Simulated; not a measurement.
Runs of the program on YSb. Symmetry: Fm-3m, No. 225, cubic system. Conventional cell: a = 6.190 Å, b = 6.190 Å, c = 6.190 Å, α = 90.00°, β = 90.00°, γ = 90.00°. Around Sb (site symmetry m-3m) lie 6 Y at 3.10 Å. Y (site symmetry m-3m) is surrounded by 6 Sb at 3.10 Å.

| task | level | potentials or basis | cell | k mesh | cutoff (eV) | smearing | other functionals evaluated on the density | basis error allowed | gap on the mesh (eV) | pressure (GPa) | relaxed volume (Å³/atom) |
| --- | --- | --- | --- | --- | --- | --- | --- | --- | --- | --- | --- |
| relaxation of cell and atoms | PBEsol | all-electron LAPW, scalar-relativistic | relaxed | 8 × 8 × 8 | - | fermi-dirac 0.05 eV | - | 0.001 eV/atom | - | 0.0 | 28.63 |
| single point | PBEsol | all-electron LAPW, scalar-relativistic | as given | 5 × 5 × 5 | 182 | fermi-dirac 0.03 eV | - | 0.001 eV/atom | none | -2.1 | - |
| band structure | LDA | all-electron LAPW, scalar-relativistic | as given | 8 × 8 × 8 | 182 | fermi-dirac 0.05 eV | - | 0.001 eV/atom | - | (b) | - |
| single point | revPBE-LDA | all-electron LAPW, point nuclei | as given | 8 × 8 × 8 | 183 | tetrahedron | PBEsol, RPBE, LDA | 0.001 eV/atom | none | 6.6 | - |
| band structure | PBEsol | all-electron LAPW, scalar-relativistic | as given | 8 × 8 × 8 | 182 | fermi-dirac 0.05 eV | - | 0.001 eV/atom | - | -2.1 | - |
| relaxation of cell and atoms | PBEsol+D3(BJ) | all-electron LAPW, scalar-relativistic | relaxed | 8 × 8 × 8 | - | fermi-dirac 0.05 eV | - | 0.001 eV/atom | - | 0.0 | 27.52 |
| band structure | PBEsol | all-electron LAPW, inner shells corrected to Dirac's equation | as given | 8 × 8 × 8 | 182 | fermi-dirac 0.05 eV | - | 0.001 eV/atom | - | -2.1 | - |
| band structure | PBEsol | all-electron LAPW, non-relativistic | as given | 8 × 8 × 8 | 183 | fermi-dirac 0.05 eV | - | 0.001 eV/atom | - | -1.2 | - |
| single point | PBEsol | all-electron PAW datasets made for the crystal | as given | 6 × 6 × 6 | 240 | fermi-dirac 0.05 eV | - | - | none | -2.1 | - |
| relaxation of cell and atoms | BLYP+D3(BJ) | all-electron LAPW, scalar-relativistic | relaxed | 8 × 8 × 8 | - | fermi-dirac 0.05 eV | - | 0.001 eV/atom | - | 0.0 | (a) |
| band structure | PBEsol | all-electron LAPW, scalar-relativistic | as given | 6 × 6 × 6 | 182 | fermi-dirac 0.05 eV | - | 0.001 eV/atom | - | -2.1 | - |

Alike in all rows: no spin polarisation.

Problem. Estimate the missing entries.

Solution. (a) 28.59; (b) -3.9.

Caveats: the k mesh is thin for a metal, which can move the energy by tens of meV per atom (some runs); relativity is left out, which matters for the heavier elements (some runs).

A k mesh can miss the band edges, and the runs leave out spin-orbit coupling on Sb, Y.

A gap of «none» marks a metal or a gap under the smearing width.

Not every run made on this cell is shown here.

Wall time of the runs with 2 atoms in the input: PBEsol single point (2 runs), 2.9 to 4.6 s each on 1 to 2 threads; revPBE-LDA single point, 4.8 s on one thread; PBEsol cell relaxation, 8.9 s on one thread; LDA band structure, 9.2 s on one thread; PBEsol band structure (4 runs), 9.3 to 14 s each on one thread; PBEsol+D3(BJ) cell relaxation, 20 s on one thread; BLYP+D3(BJ) cell relaxation, 44 s on one thread. They ran on various AMD EPYC, Arm Neoverse and Intel Xeon processors. Launch command of the longest: `dft run input.yaml --threads 1 --pin off --max-ram 3072MiB --backend cpu --events-out ev --progress --plain --runs-dir out`. This isn't a like-for-like benchmark. The hosts were shared, and the program was a development build.
